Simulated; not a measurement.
YSb:

```
CELL_PARAMETERS angstrom
0.00000 3.09500 3.09500
3.09500 0.00000 3.09500
3.09500 3.09500 0.00000
ATOMIC_POSITIONS crystal
Sb 0.00000 0.00000 0.00000
Y 0.50000 0.50000 0.50000
```

Program: an electronic-structure code. Alike in all runs: task band structure; potentials or basis built-in PAW; cell as given; smearing fermi-dirac 0.05 eV. Hardware: 2 threads of Arm Neoverse V2, with other jobs on the host.

Task: Order these runs on this cell by their wall time, lowest first.
A. level BLYP; spin off; k mesh 8 × 8 × 8; cutoff (eV) 420
B. level r2SCAN; spin SOC, no magnetisation; k mesh 6 × 6 × 6; cutoff (eV) 500
C. level r2SCAN; spin off; k mesh 8 × 8 × 8; cutoff (eV) 500

Result: A (2 s), C (6.8 s), B (50 s).

Runs at the PBE level aren't shown here.
